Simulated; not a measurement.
# Bi₄Se₃: field gradients at two levels of theory

Cell: an entry of the Crystallography Open Database (COD), ions relaxed with PBE at fixed cell.

```cif
data_Bi4Se3
_symmetry_space_group_name_H-M 'R-3m:H'
_symmetry_Int_Tables_number 166
_cell_length_a 4.2700
_cell_length_b 4.2700
_cell_length_c 40.0000
_cell_angle_alpha 90.000
_cell_angle_beta 90.000
_cell_angle_gamma 120.000
loop_
_atom_site_label
_atom_site_type_symbol
_atom_site_symmetry_multiplicity
_atom_site_Wyckoff_symbol
_atom_site_fract_x
_atom_site_fract_y
_atom_site_fract_z
Bi1 Bi 6 c 0.0000 0.0000 0.1446
Bi3 Bi 6 c 0.0000 0.0000 0.2873
Se5 Se 6 c 0.0000 0.0000 0.4177
Se7 Se 3 a 0.0000 0.0000 0.0000
```

One atom of each set is listed; the run and its k-mesh use a cell of 7 atoms with edges of 13.56, 13.56, 13.56 Å.

First run. Method: Kohn–Sham DFT, PBE, plane waves and PAW, scalar-relativistic, 420 eV cutoff, Γ-centred 13×13×13 k-points, Fermi–Dirac smearing 0.05 eV.

```
site  V_zz (10²¹ V/m²)     η
 Bi1              7.43  0.00
 Bi3             -4.75  0.00
 Se5             -1.95  0.00
 Se7              2.97  0.00
```

Second run. The same atoms and settings, except that the functional is r2SCAN and the cutoff is 500 eV.

**Question.** Given the first result, estimate the second.

**Answer.** 

| site | V_zz | η | change of V_zz |
| --- | --- | --- | --- |
| Bi1 | 6.89 | 0.00 | -0.54 |
| Bi3 | -4.40 | 0.00 | +0.35 |
| Se5 | -2.79 | 0.00 | -0.84 |
| Se7 | 2.88 | 0.00 | -0.09 |

The largest change of V_zz is on Se5, from -1.95 to -2.79. In per cent, |V_zz| changes by -7 on Bi, -3 on Se (all sites that start above 2).

The run finds no gap above 0.1 eV (a metal, or nearly one), so the gradients can move by 10 % or more with the k-mesh. Spin–orbit coupling is left out, which by the program's warning shifts gradients at and beside heavy atoms such as Bi by some per cent, and by up to a factor of two.
For the second run: The largest force is 0.3 eV/Å, so the atoms aren't at the calculated equilibrium and relaxing them would move these values.

Run times: of two timed runs behind this (inputs of 7 atoms), the shorter needed 3.3 min of wall time and the longer 5.5 min, on one thread of Intel Xeon 6975P-C (Granite Rapids). Launch command: `dft run input.yaml --threads 1 --pin off --max-ram 3072MiB --backend cpu --events-out ev --progress --plain --runs-dir out`. The hosts were shared, so the times are rough. The program was a development build.
